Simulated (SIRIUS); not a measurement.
## WO3 in SIRIUS: tuning threads

Input of the first run (threads 1); the others differ in this setting and in those tied to it:

File sirius.json:

```json
{
  "control": {
    "processing_unit": "cpu",
    "verbosity": 2,
    "num_bands_to_print": 25,
    "print_forces": true,
    "print_stress": true
  },
  "parameters": {
    "electronic_structure_method": "pseudopotential",
    "xc_functionals": ["XC_LDA_X", "XC_LDA_C_PW"],
    "gk_cutoff": 9.2,
    "pw_cutoff": 18.4,
    "ngridk": [7, 7, 7],
    "shiftk": [0, 0, 0],
    "smearing": "fermi_dirac",
    "smearing_width": 0.0018374661,
    "num_bands": 25,
    "num_mag_dims": 0,
    "num_dft_iter": 100,
    "energy_tol": 1e-08,
    "density_tol": 1e-06
  },
  "iterative_solver": {
    "type": "davidson",
    "min_tolerance": 1e-09,
    "tolerance_scale": [0.1, 0.25]
  },
  "mixer": {
    "type": "anderson",
    "beta": 0.7,
    "max_history": 8
  },
  "settings": {
    "tol_ne": 1e-10,
    "pseudo_grid_cutoff": 6.5
  },
  "unit_cell": {
    "lattice_vectors": [
      [1.0, 0.0, 0.0],
      [0.0, 1.0, 0.0],
      [0.0, 0.0, 1.0]
    ],
    "lattice_vectors_scale": 7.1926845517,
    "atom_coordinate_units": "lattice",
    "atom_types": ["W", "O"],
    "atom_files": {
      "O": "O.json",
      "W": "W.json"
    },
    "atoms": {
      "W": [
        [0.0, 0.0, 0.0]
      ],
      "O": [
        [0.5, 0.0, 0.0],
        [0.0, 0.5, 0.0],
        [0.0, 0.0, 0.5]
      ]
    }
  }
}
```

Potentials or basis: PseudoDojo 0.4.1 LDA standard (scalar relativistic).

The run is started by

```sh
$ upf_to_json O.upf
$ upf_to_json W.upf
$ OMP_NUM_THREADS=1 sirius.scf --input=sirius.json --output=out.json --task=0
```

The cell comes from a database or a generator and needn't be the stable form of this composition.

Hardware: Arm Neoverse N1.

```tsv
threads	energy less the last converged row (meV/atom)	SCF cycles	wall time (s)	peak memory (GiB)
1	0.00	12	110	0.41
2	0.00	12	86	0.47
4	0.00	12	72	0.48
8	0.00	12	64	0.48
16	0.00	12	61	0.49
32	0.00	12	60	0.49
56	0.00	12	63	0.49
```

Fastest here: 32 (60 s), level within noise with 8, 16, 56; slowest of those that converged: 1 (110 s). These are single runs, one after another on one machine, so differences under about a fifth mean little.
